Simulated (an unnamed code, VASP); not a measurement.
# Two plane-wave programs on ZrB

```xyz
2
Lattice="0.0000 2.3815 2.3815 2.3815 0.0000 2.3815 2.3815 2.3815 0.0000" Properties=species:S:1:pos:R:3 pbc="T T T"
Zr    0.0000    0.0000    0.0000
B     2.3815    2.3815    2.3815
```

Alike in both runs: task single point; functional PBEsol; k mesh 14 × 14 × 14; occupations gaussian, width 0.1 eV; no spin polarisation.

```csv
,VASP,unnamed code
version,VASP 6.6.1,unnamed code
potentials or method,"VASP PAW PBE potentials, release 64 (Zr_sv, B)","scalar-relativistic, plane waves, PAW"
plane-wave cutoff (eV),520,420
valence electrons in the cell,15,15
```

VASP gave:

```
gap on the k mesh at the Fermi level (eV) : none
pressure (GPa)                            : 12.1
```

Q: Which values does the unnamed code return?

A: gap on the k mesh at the Fermi level (eV): none; pressure (GPa): 11.8.

A gap of «none» marks a metal or a gap that the smearing closes. With one functional, cell and mesh, what is left measures potentials, basis and numerics.

Caveats: the PAW data sets were made with another functional, which shifts forces and pressure a little (VASP).

Time and hardware:

|  | VASP | unnamed code |
| --- | --- | --- |
| wall time | not given | 2 s |
| run on | 1 core | 1 thread |
| processor | Intel Xeon Platinum 8488C (Sapphire Rapids) | Arm Neoverse V1 |
| launch command | `mpirun -np 1 vasp_std > vasp.out` | `dft run input.yaml --threads 1 --pin off --max-ram 2560MiB --backend cpu --events-out ev --progress --plain --runs-dir out` |

Each run was timed once on a shared host, so it is rough. A run may also have computed things that aren't shown. The unnamed code was a development build.
